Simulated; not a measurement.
**Band table of HgBr**

```yaml
crystal:
  lattice:
    - [-2.33000, 2.33000, 5.56000]
    - [2.33000, -2.33000, 5.56000]
    - [2.33000, 2.33000, -5.56000]
  atoms:
    - { symbol: Hg, position: [0.10800, 0.10800, 0.00000] }
    - { symbol: Hg, position: [0.89200, 0.89200, 0.00000] }
    - { symbol: Br, position: [0.35800, 0.35800, 0.00000] }
    - { symbol: Br, position: [0.64200, 0.64200, 0.00000] }
```

Atom numbers follow the list: Hg1, Hg2, Br3, Br4.

The cell comes from COD entry 1011070, which wasn't checked; take it as a given geometry. It is an old determination, and later ones may differ.

Spin–orbit coupling is left out, though it moves levels of the heavy atoms by tenths of an eV or more.

Method: DFT, PBE, all-electron LAPW, scalar-relativistic.

Settings: a Γ-centred 6×6×8 k mesh, Fermi–Dirac smearing of 0.01 eV, basis error target 1 meV/atom, no spin polarisation; this mesh doesn't keep the crystal's whole symmetry, which leaves small spurious terms.

Path points, in fractions of the reciprocal vectors: Γ (0.000, 0.000, 0.000), X (0.000, 0.000, 0.500), P (0.250, 0.250, 0.250), N (0.000, 0.500, 0.000), M (0.500, 0.500, -0.500), S (0.294, 0.706, -0.294), S0 (-0.294, 0.294, 0.294). Levels in eV from the valence-band top; bands 57 to 85, counted from the lowest band of the run. The gap is 1.49 eV, indirect from the line S0 (-0.294, 0.294, 0.294)–Γ to the line Γ–M (0.5, 0.5, -0.5).

```
# k(1/Å) point b57 b58 b59 b60 b61 b62 b63 b64 b65 b66 b67 b68 b69 b70 b71 b72 b73 b74 b75 b76 b77 b78 b79 b80 b81 b82 b83 b84 b85
0.000 Γ -14.00 -13.35 -7.55 -6.31 -6.31 -5.48 -5.44 -5.18 -5.11 -4.83 -4.83 -4.43 -3.24 -3.15 -2.08 -1.46 -1.46 -1.40 -1.40 2.72 5.99 5.99 6.20 7.37 7.89 9.28 9.28 10.65 10.86
0.119 - -13.99 -13.35 -7.55 -6.32 -6.31 -5.47 -5.45 -5.18 -5.12 -4.83 -4.82 -4.44 -3.36 -3.12 -2.21 -1.49 -1.42 -1.26 -1.20 2.76 5.38 5.84 6.53 7.36 8.16 8.88 9.43 10.64 11.04
0.238 - -13.97 -13.35 -7.55 -6.34 -6.32 -5.48 -5.46 -5.18 -5.16 -4.84 -4.79 -4.48 -3.59 -3.04 -2.40 -1.55 -1.46 -0.89 -0.80 2.86 4.65 5.56 6.60 7.35 8.03 8.81 9.85 10.58 11.06
0.358 - -13.93 -13.36 -7.55 -6.36 -6.32 -5.52 -5.44 -5.19 -5.16 -4.85 -4.76 -4.51 -3.79 -2.91 -2.52 -1.65 -1.54 -0.56 -0.52 3.01 4.17 5.31 6.44 7.18 7.40 9.65 10.18 10.44 10.99
0.477 - -13.89 -13.37 -7.54 -6.38 -6.33 -5.53 -5.42 -5.19 -5.15 -4.87 -4.72 -4.54 -3.89 -2.77 -2.57 -1.76 -1.64 -0.61 -0.39 3.13 4.19 5.15 6.24 6.68 7.51 9.50 10.57 11.12 11.19
0.596 - -13.85 -13.39 -7.54 -6.40 -6.33 -5.51 -5.39 -5.17 -5.12 -4.89 -4.69 -4.56 -3.89 -2.64 -2.52 -1.87 -1.75 -1.06 -0.43 3.08 4.68 5.07 6.10 6.75 7.66 8.79 11.42 11.50 11.51
0.715 - -13.82 -13.40 -7.54 -6.41 -6.34 -5.45 -5.37 -5.13 -5.10 -4.91 -4.67 -4.57 -3.79 -2.58 -2.37 -1.97 -1.85 -1.60 -0.68 2.93 5.05 5.32 6.09 7.29 7.82 8.16 11.31 11.88 12.17
0.834 - -13.80 -13.42 -7.54 -6.41 -6.34 -5.40 -5.35 -5.10 -5.07 -4.93 -4.66 -4.57 -3.59 -2.72 -2.13 -2.04 -1.97 -1.91 -1.03 2.81 5.05 5.80 6.21 7.75 7.94 7.99 11.22 12.08 12.49
0.953 X -13.79 -13.42 -7.54 -6.41 -6.34 -5.37 -5.35 -5.09 -5.06 -4.94 -4.65 -4.57 -3.40 -2.94 -2.06 -2.05 -1.97 -1.94 -1.25 2.76 5.05 5.97 6.27 7.62 7.99 8.35 11.20 11.98 12.39
0.989 - -13.79 -13.42 -7.54 -6.41 -6.34 -5.37 -5.35 -5.09 -5.06 -4.94 -4.66 -4.58 -3.39 -2.93 -2.20 -2.10 -1.90 -1.80 -1.25 2.72 5.06 5.96 6.31 7.62 7.98 8.37 11.13 11.97 12.37
1.024 - -13.79 -13.42 -7.53 -6.41 -6.34 -5.38 -5.35 -5.09 -5.06 -4.93 -4.67 -4.59 -3.38 -2.91 -2.37 -2.16 -1.84 -1.59 -1.26 2.61 5.08 5.92 6.42 7.62 7.97 8.45 10.95 11.92 12.33
1.059 - -13.79 -13.42 -7.52 -6.41 -6.35 -5.38 -5.35 -5.08 -5.06 -4.92 -4.68 -4.61 -3.35 -2.88 -2.52 -2.24 -1.78 -1.38 -1.28 2.44 5.11 5.87 6.59 7.62 7.94 8.57 10.73 11.84 12.31
1.095 - -13.79 -13.43 -7.51 -6.40 -6.35 -5.39 -5.35 -5.08 -5.06 -4.90 -4.70 -4.64 -3.31 -2.84 -2.66 -2.31 -1.71 -1.31 -1.16 2.24 5.16 5.80 6.77 7.63 7.91 8.71 10.48 11.73 12.30
1.130 - -13.79 -13.43 -7.50 -6.40 -6.36 -5.39 -5.35 -5.08 -5.06 -4.88 -4.73 -4.67 -3.27 -2.80 -2.78 -2.39 -1.65 -1.34 -0.95 2.03 5.22 5.72 6.96 7.64 7.88 8.88 10.23 11.61 12.30
1.165 - -13.79 -13.43 -7.49 -6.39 -6.36 -5.40 -5.35 -5.07 -5.06 -4.86 -4.75 -4.69 -3.21 -2.89 -2.74 -2.47 -1.58 -1.38 -0.78 1.85 5.29 5.63 7.12 7.67 7.84 9.07 9.98 11.50 12.31
1.201 - -13.78 -13.43 -7.49 -6.39 -6.37 -5.40 -5.35 -5.07 -5.06 -4.83 -4.78 -4.70 -3.15 -2.98 -2.68 -2.54 -1.53 -1.42 -0.66 1.73 5.37 5.54 7.22 7.71 7.79 9.28 9.74 11.42 12.32
1.236 P -13.78 -13.43 -7.49 -6.38 -6.38 -5.40 -5.35 -5.07 -5.06 -4.81 -4.81 -4.71 -3.11 -3.03 -2.61 -2.61 -1.47 -1.47 -0.61 1.68 5.45 5.45 7.26 7.75 7.75 9.50 9.50 11.39 12.32
1.320 - -13.78 -13.43 -7.49 -6.38 -6.38 -5.41 -5.35 -5.08 -5.06 -4.81 -4.80 -4.71 -3.26 -3.07 -2.57 -2.44 -1.44 -1.43 -0.61 1.71 5.38 5.42 7.22 7.72 7.74 9.44 9.47 11.49 12.34
1.404 - -13.79 -13.43 -7.49 -6.38 -6.37 -5.44 -5.36 -5.10 -5.07 -4.80 -4.80 -4.71 -3.51 -3.15 -2.44 -2.14 -1.35 -1.29 -0.62 1.80 5.16 5.33 7.09 7.65 7.71 9.36 9.41 11.66 12.45
1.489 - -13.79 -13.44 -7.49 -6.39 -6.37 -5.47 -5.38 -5.14 -5.09 -4.80 -4.80 -4.72 -3.74 -3.27 -2.26 -1.84 -1.24 -1.09 -0.61 1.94 4.82 5.20 6.83 7.57 7.62 9.36 9.40 11.65 12.36
1.573 - -13.79 -13.44 -7.49 -6.40 -6.36 -5.51 -5.41 -5.17 -5.10 -4.80 -4.80 -4.72 -3.92 -3.38 -2.03 -1.55 -1.14 -0.88 -0.57 2.12 4.41 5.06 6.47 7.48 7.49 9.36 9.58 11.47 12.08
1.657 - -13.80 -13.44 -7.49 -6.40 -6.35 -5.54 -5.44 -5.20 -5.12 -4.80 -4.80 -4.72 -4.07 -3.47 -1.78 -1.29 -1.07 -0.77 -0.41 2.33 4.00 4.94 6.08 7.34 7.37 9.46 9.85 11.24 11.77
1.742 - -13.80 -13.45 -7.49 -6.41 -6.34 -5.57 -5.46 -5.23 -5.13 -4.81 -4.80 -4.72 -4.16 -3.54 -1.53 -1.07 -1.04 -0.76 -0.20 2.52 3.64 4.88 5.71 7.19 7.23 9.64 10.09 11.03 11.42
1.826 - -13.80 -13.45 -7.49 -6.41 -6.34 -5.59 -5.48 -5.24 -5.15 -4.82 -4.80 -4.72 -4.22 -3.58 -1.32 -1.06 -0.92 -0.77 -0.06 2.67 3.39 4.89 5.40 7.08 7.12 9.88 10.23 10.83 11.11
1.910 N -13.80 -13.45 -7.49 -6.41 -6.34 -5.59 -5.49 -5.25 -5.15 -4.82 -4.81 -4.71 -4.23 -3.60 -1.17 -1.14 -0.85 -0.78 -0.01 2.72 3.31 4.93 5.26 7.04 7.08 10.03 10.27 10.68 11.02
2.001 - -13.81 -13.44 -7.49 -6.41 -6.34 -5.59 -5.48 -5.24 -5.15 -4.82 -4.79 -4.72 -4.21 -3.58 -1.28 -1.17 -0.86 -0.73 -0.03 2.67 3.36 4.95 5.39 7.05 7.16 10.01 10.06 10.71 11.07
2.093 - -13.84 -13.43 -7.50 -6.40 -6.33 -5.57 -5.48 -5.23 -5.15 -4.82 -4.75 -4.73 -4.15 -3.53 -1.49 -1.23 -0.90 -0.70 -0.10 2.58 3.52 5.02 5.71 7.08 7.38 9.58 10.02 10.81 11.16
2.184 - -13.88 -13.41 -7.51 -6.38 -6.33 -5.55 -5.47 -5.22 -5.16 -4.82 -4.74 -4.70 -4.04 -3.44 -1.72 -1.30 -0.96 -0.77 -0.23 2.51 3.79 5.15 6.14 7.10 7.71 9.15 9.94 10.96 11.05
2.276 - -13.91 -13.39 -7.52 -6.36 -6.33 -5.52 -5.47 -5.19 -5.17 -4.82 -4.76 -4.64 -3.88 -3.34 -1.93 -1.38 -1.06 -0.90 -0.45 2.52 4.15 5.34 6.54 7.11 8.11 8.82 9.69 10.82 11.13
2.367 - -13.95 -13.37 -7.53 -6.34 -6.32 -5.49 -5.47 -5.17 -5.16 -4.82 -4.79 -4.57 -3.68 -3.25 -2.07 -1.44 -1.16 -1.08 -0.73 2.58 4.59 5.55 6.74 7.17 8.53 8.61 9.34 10.73 11.24
2.458 - -13.98 -13.36 -7.54 -6.33 -6.32 -5.47 -5.46 -5.18 -5.14 -4.83 -4.81 -4.50 -3.47 -3.19 -2.13 -1.47 -1.27 -1.26 -1.03 2.65 5.09 5.76 6.67 7.28 8.38 8.91 9.17 10.68 11.15
2.550 - -13.99 -13.35 -7.55 -6.32 -6.31 -5.47 -5.45 -5.18 -5.12 -4.83 -4.83 -4.45 -3.30 -3.16 -2.11 -1.48 -1.41 -1.36 -1.29 2.70 5.60 5.93 6.46 7.34 8.05 9.18 9.23 10.65 10.95
2.641 Γ -14.00 -13.35 -7.55 -6.31 -6.31 -5.48 -5.44 -5.18 -5.11 -4.83 -4.83 -4.43 -3.24 -3.15 -2.08 -1.46 -1.46 -1.40 -1.40 2.72 5.99 5.99 6.20 7.37 7.89 9.28 9.28 10.65 10.86
2.712 - -13.99 -13.35 -7.54 -6.32 -6.32 -5.48 -5.44 -5.18 -5.11 -4.83 -4.83 -4.48 -3.24 -3.20 -1.90 -1.54 -1.54 -1.32 -1.32 2.58 6.02 6.02 6.30 7.29 8.00 9.24 9.24 10.65 10.87
2.782 - -13.98 -13.37 -7.52 -6.32 -6.32 -5.48 -5.44 -5.18 -5.11 -4.81 -4.81 -4.60 -3.39 -3.14 -1.65 -1.65 -1.51 -1.23 -1.23 2.23 6.11 6.11 6.52 7.13 8.25 9.14 9.14 10.63 10.90
2.853 - -13.95 -13.41 -7.50 -6.33 -6.33 -5.49 -5.43 -5.17 -5.12 -4.78 -4.78 -4.73 -3.53 -3.04 -1.77 -1.77 -1.14 -1.14 -1.05 1.81 6.25 6.25 6.68 6.98 8.56 9.01 9.01 10.48 10.95
2.924 - -13.91 -13.45 -7.49 -6.34 -6.34 -5.49 -5.43 -5.16 -5.12 -4.83 -4.75 -4.75 -3.66 -2.89 -1.87 -1.87 -1.07 -1.07 -0.67 1.49 6.43 6.43 6.67 6.86 8.88 8.88 8.91 10.31 10.92
2.994 - -13.86 -13.50 -7.50 -6.35 -6.35 -5.50 -5.42 -5.16 -5.13 -4.87 -4.71 -4.71 -3.77 -2.71 -1.97 -1.97 -1.00 -1.00 -0.59 1.49 6.42 6.62 6.62 6.76 8.81 8.81 9.29 10.24 10.43
3.065 - -13.81 -13.55 -7.52 -6.36 -6.36 -5.51 -5.41 -5.15 -5.14 -4.85 -4.68 -4.68 -3.87 -2.49 -2.04 -2.04 -0.95 -0.95 -0.81 1.80 6.02 6.68 6.78 6.78 8.82 8.82 9.70 9.98 9.98
3.135 - -13.76 -13.60 -7.54 -6.37 -6.37 -5.51 -5.41 -5.15 -5.14 -4.82 -4.66 -4.66 -3.94 -2.27 -2.09 -2.09 -1.11 -0.92 -0.92 2.18 5.62 6.64 6.89 6.89 8.95 8.95 9.56 9.56 10.10
3.206 M -13.74 -13.62 -7.55 -6.37 -6.37 -5.51 -5.41 -5.15 -5.14 -4.80 -4.66 -4.66 -3.97 -2.14 -2.11 -2.11 -1.27 -0.91 -0.91 2.35 5.45 6.62 6.93 6.93 9.14 9.14 9.28 9.28 10.34
3.276 - -13.74 -13.62 -7.55 -6.37 -6.37 -5.51 -5.41 -5.15 -5.14 -4.80 -4.66 -4.66 -3.99 -2.18 -2.10 -2.09 -1.25 -0.90 -0.87 2.37 5.45 6.45 6.87 7.05 8.84 9.02 9.23 9.28 10.39
3.345 - -13.74 -13.61 -7.55 -6.37 -6.37 -5.51 -5.43 -5.15 -5.14 -4.79 -4.66 -4.66 -4.04 -2.28 -2.08 -2.04 -1.20 -0.88 -0.78 2.43 5.46 6.11 6.72 7.25 8.29 8.73 9.14 9.29 10.49
3.414 - -13.74 -13.60 -7.55 -6.38 -6.37 -5.50 -5.45 -5.17 -5.14 -4.79 -4.67 -4.66 -4.12 -2.41 -2.06 -1.96 -1.11 -0.85 -0.65 2.53 5.47 5.72 6.48 7.50 7.72 8.38 9.04 9.33 10.65
3.484 - -13.75 -13.58 -7.55 -6.39 -6.36 -5.50 -5.47 -5.19 -5.14 -4.79 -4.68 -4.66 -4.21 -2.55 -2.06 -1.85 -0.98 -0.82 -0.53 2.67 5.21 5.57 6.20 7.17 7.81 8.05 8.98 9.38 10.86
3.553 - -13.75 -13.56 -7.55 -6.40 -6.36 -5.50 -5.49 -5.21 -5.14 -4.78 -4.69 -4.67 -4.28 -2.68 -2.08 -1.73 -0.82 -0.79 -0.42 2.83 4.77 5.61 5.90 6.67 7.76 8.18 8.96 9.47 11.10
3.623 - -13.76 -13.53 -7.55 -6.40 -6.36 -5.53 -5.49 -5.23 -5.14 -4.77 -4.70 -4.68 -4.35 -2.78 -2.12 -1.60 -0.76 -0.65 -0.34 3.02 4.34 5.60 5.67 6.23 7.52 8.61 9.01 9.58 11.34
3.692 - -13.77 -13.51 -7.55 -6.41 -6.35 -5.55 -5.49 -5.24 -5.14 -4.77 -4.71 -4.68 -4.39 -2.86 -2.18 -1.46 -0.75 -0.46 -0.28 3.20 3.93 5.34 5.75 5.87 7.35 9.07 9.13 9.71 11.50
3.762 S -13.78 -13.48 -7.54 -6.41 -6.35 -5.57 -5.48 -5.25 -5.15 -4.77 -4.70 -4.69 -4.41 -2.91 -2.26 -1.34 -0.75 -0.28 -0.25 3.36 3.59 5.11 5.61 5.85 7.25 9.25 9.62 9.87 11.57
3.838 - -13.79 -13.47 -7.54 -6.41 -6.35 -5.58 -5.48 -5.26 -5.15 -4.79 -4.71 -4.70 -4.39 -3.08 -2.10 -1.29 -0.77 -0.30 -0.19 3.26 3.49 5.03 5.45 6.12 7.21 9.39 9.86 10.02 11.44
3.915 - -13.80 -13.46 -7.52 -6.41 -6.34 -5.58 -5.48 -5.25 -5.15 -4.81 -4.74 -4.71 -4.33 -3.33 -1.76 -1.22 -0.80 -0.42 -0.10 3.02 3.40 4.98 5.34 6.54 7.15 9.65 10.09 10.27 11.16
3.992 - -13.80 -13.45 -7.50 -6.41 -6.34 -5.59 -5.48 -5.25 -5.15 -4.82 -4.78 -4.71 -4.27 -3.52 -1.39 -1.17 -0.83 -0.62 -0.03 2.80 3.33 4.94 5.28 6.90 7.10 9.92 10.23 10.55 11.00
4.068 - -13.80 -13.45 -7.49 -6.41 -6.34 -5.59 -5.49 -5.25 -5.15 -4.82 -4.81 -4.71 -4.23 -3.60 -1.17 -1.14 -0.85 -0.78 -0.01 2.72 3.31 4.93 5.26 7.04 7.08 10.03 10.27 10.68 11.02
4.145 - -13.80 -13.45 -7.50 -6.41 -6.34 -5.59 -5.48 -5.25 -5.15 -4.82 -4.78 -4.71 -4.27 -3.52 -1.39 -1.17 -0.83 -0.62 -0.03 2.80 3.33 4.94 5.28 6.90 7.10 9.92 10.23 10.55 11.00
4.221 - -13.80 -13.46 -7.52 -6.41 -6.34 -5.58 -5.48 -5.25 -5.15 -4.81 -4.74 -4.71 -4.33 -3.33 -1.76 -1.22 -0.80 -0.42 -0.10 3.02 3.40 4.98 5.34 6.54 7.15 9.65 10.09 10.27 11.16
4.298 - -13.79 -13.47 -7.54 -6.41 -6.35 -5.58 -5.48 -5.26 -5.15 -4.79 -4.71 -4.70 -4.39 -3.08 -2.10 -1.29 -0.77 -0.30 -0.19 3.26 3.49 5.03 5.45 6.12 7.21 9.39 9.86 10.02 11.44
4.374 S0 -13.78 -13.48 -7.54 -6.41 -6.35 -5.57 -5.48 -5.25 -5.15 -4.77 -4.70 -4.69 -4.41 -2.91 -2.26 -1.34 -0.75 -0.28 -0.25 3.36 3.59 5.11 5.61 5.85 7.25 9.25 9.62 9.87 11.57
4.474 - -13.81 -13.44 -7.54 -6.41 -6.34 -5.58 -5.48 -5.26 -5.16 -4.79 -4.71 -4.68 -4.40 -2.94 -2.39 -1.20 -0.80 -0.27 -0.08 3.23 3.47 4.89 5.48 6.02 7.24 9.52 10.14 10.34 11.58
4.573 - -13.84 -13.41 -7.54 -6.40 -6.33 -5.58 -5.47 -5.26 -5.16 -4.80 -4.72 -4.64 -4.33 -2.92 -2.54 -1.12 -0.88 -0.34 0.00 3.10 3.41 4.81 5.66 6.22 7.38 9.82 10.45 10.58 11.24
4.672 - -13.88 -13.39 -7.54 -6.38 -6.33 -5.56 -5.46 -5.24 -5.17 -4.82 -4.74 -4.60 -4.21 -2.85 -2.70 -1.11 -1.00 -0.48 -0.10 3.24 3.25 4.88 6.05 6.42 7.64 9.85 10.40 10.44 10.79
4.771 - -13.91 -13.37 -7.55 -6.37 -6.32 -5.53 -5.46 -5.22 -5.17 -4.83 -4.76 -4.55 -4.03 -2.85 -2.73 -1.16 -1.13 -0.66 -0.35 3.08 3.63 5.07 6.52 6.59 8.01 9.40 9.78 10.64 11.13
4.870 - -13.95 -13.36 -7.55 -6.35 -6.32 -5.50 -5.46 -5.18 -5.18 -4.83 -4.78 -4.51 -3.79 -2.97 -2.57 -1.26 -1.24 -0.88 -0.67 2.93 4.18 5.35 6.67 6.95 8.43 8.94 9.34 10.82 11.19
4.969 - -13.98 -13.35 -7.55 -6.33 -6.32 -5.47 -5.47 -5.18 -5.15 -4.83 -4.81 -4.47 -3.54 -3.07 -2.38 -1.37 -1.32 -1.12 -1.01 2.82 4.83 5.65 6.64 7.25 8.49 8.84 9.17 10.73 11.25
5.068 - -13.99 -13.35 -7.55 -6.32 -6.31 -5.47 -5.45 -5.18 -5.12 -4.83 -4.82 -4.44 -3.32 -3.13 -2.18 -1.44 -1.38 -1.35 -1.29 2.75 5.50 5.89 6.48 7.35 8.08 9.16 9.22 10.66 10.98
5.167 Γ -14.00 -13.35 -7.55 -6.31 -6.31 -5.48 -5.44 -5.18 -5.11 -4.83 -4.83 -4.43 -3.24 -3.15 -2.08 -1.46 -1.46 -1.40 -1.40 2.72 5.99 5.99 6.20 7.37 7.89 9.28 9.28 10.65 10.86
```

Run time: the run behind this (4 atoms in its input) took 13 min of wall time on one thread (processor not recorded). The program was a development build.
